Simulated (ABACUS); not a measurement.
The system is ScSi2.

```
Sc Si
1.0
     3.66000    0.00000    0.00000
    -1.83000    3.16965    0.00000
     0.00000    0.00000    3.87000
Sc Si
1 2
Direct
  0.00000 0.00000 0.00000
  0.66667 0.33333 0.50000
  0.33333 0.66667 0.50000
```

| Property | Result |
| --- | --- |
| Program | ABACUS 3.10.1 |
| Task | single point |
| Functional | PBE |
| Potentials or basis | PseudoDojo NC SR 0.4.1 PBE standard |
| Cutoff | 1361 eV |
| Density cutoff | 5442 eV |
| Basis | DZP LCAO (the cutoffs set its grid) |
| k mesh | 8 × 8 × 7 |
| Occupations | fermi-dirac, width 0.05 eV |
| Spin | no spin polarisation |

On this cell: pressure 25.8 GPa; largest force under 0.003 eV/Å; band gap on the k mesh none (metal or under the smearing width).

The same run follows on a disturbed copy (atoms moved at random, drawn with an rms of 0.05 Å):

```
CELL_PARAMETERS angstrom
3.66000 0.00000 0.00000
-1.83000 3.16965 0.00000
0.00000 0.00000 3.87000
ATOMIC_POSITIONS crystal
Sc 0.99981 0.00282 0.98772
Si 0.67459 0.34644 0.50953
Si 0.32321 0.67437 0.50000
```

**Question.** What changes?

**Answer.** The energy (extrapolated to zero smearing) moves by +23.7 meV/atom; pressure 26.3 GPa; largest force 1.743 eV/Å; band gap on the k mesh none (metal or under the smearing width).

Forces on the atoms (eV/Å):
```
Sc  -0.089  0.129  0.649
Si  -1.531 -0.630 -0.247
Si   1.620  0.501 -0.402
```

Stress tensor (GPa, compression positive):
```
41.02  5.82 -0.23
 5.82 37.16  0.12
-0.23  0.12  0.83
```

Caveats: the atomic orbitals were generated for these runs and aren't a published set; the basis of atomic orbitals isn't converged, which shifts pressures, moduli and gaps; so large a pressure means that the cell lies far from this level's equilibrium, or that cutoff or potentials fall short (some runs).

Timing: of two timed runs behind this (PBE single point; inputs of 3 atoms), the shorter took 6 s of wall time and the longer 10 s, on 4 MPI ranks of Intel Xeon Platinum 8581C (Emerald Rapids). Launch command: `OMP_NUM_THREADS=1 mpirun -np 4 abacus > log`. The hosts were shared with other jobs.
